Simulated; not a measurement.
A relaxation computed with an electronic-structure code, from input to last step.

```yaml
crystal:
  lattice:
    - [2.5285, -5.971, 0.0]
    - [2.5285, 5.971, 0.0]
    - [0.0, 0.0, 4.299]
  atoms:
    - { symbol: Ba, position: [0.86, 0.14, 0.75] }
    - { symbol: Ba, position: [0.14, 0.86, 0.25] }
    - { symbol: Ge, position: [0.564, 0.436, 0.75] }
    - { symbol: Ge, position: [0.436, 0.564, 0.25] }
basis:
  ecutwfc: 420
kpoints:
  mp_grid: { grid: [10, 10, 10] }
hamiltonian:
  xc: pbesol
scf:
  occupations: { method: gaussian, width: 0.1 }
output:
  forces: true
  stress: true
  eigenvalues: true
relax:
  adjacent_minimum: "off"
  f_tol: 0.01
  max_steps: 40
```

```bash
dft run input.yaml --threads 1 --pin off --max-ram 2560MiB --backend cpu --events-out ev --progress --plain --runs-dir out
```

The calculation used DFT PBEsol, scalar-relativistic, plane waves, PAW.

Of 3 frames 3 are shown, positions in Å and forces in eV/Å; the SCF threshold varies from step to step.

```xyz
4
Lattice="2.5285 -5.9710 0.0000 2.5285 5.9710 0.0000 0.0000 0.0000 4.2990" Properties=species:S:1:pos:R:3:forces:R:3 pbc="T T T" step=1 free_energy_over_end_meV_per_atom=1.09
Ba    2.5285   -4.2991    3.2243    0.0000   -0.1265    0.0000
Ba    2.5285    4.2991    1.0748    0.0000    0.1265    0.0000
Ge    2.5285   -0.7643    3.2243    0.0000   -0.0140    0.0000
Ge    2.5285    0.7643    1.0748    0.0000    0.0140    0.0000
4
Lattice="2.5285 -5.9710 0.0000 2.5285 5.9710 0.0000 0.0000 0.0000 4.2990" Properties=species:S:1:pos:R:3:forces:R:3 pbc="T T T" step=2 free_energy_over_end_meV_per_atom=0.01
Ba    2.5285   -4.3317    3.2243    0.0000   -0.0072    0.0000
Ba    2.5285    4.3317    1.0748    0.0000    0.0072    0.0000
Ge    2.5285   -0.7703    3.2243    0.0000    0.0183    0.0000
Ge    2.5285    0.7703    1.0748    0.0000   -0.0183    0.0000
4
Lattice="2.5285 -5.9710 0.0000 2.5285 5.9710 0.0000 0.0000 0.0000 4.2990" Properties=species:S:1:pos:R:3:forces:R:3 pbc="T T T" step=3 free_energy_over_end_meV_per_atom=0.00
Ba    2.5285   -4.3333    3.2243    0.0000   -0.0004    0.0000
Ba    2.5285    4.3333    1.0748    0.0000    0.0004    0.0000
Ge    2.5285   -0.7683    3.2243    0.0000   -0.0006    0.0000
Ge    2.5285    0.7683    1.0748    0.0000    0.0006    0.0000
```

The run took 94 s on 1 thread of Arm Neoverse V2 (shared host), peak memory 0.76 GiB.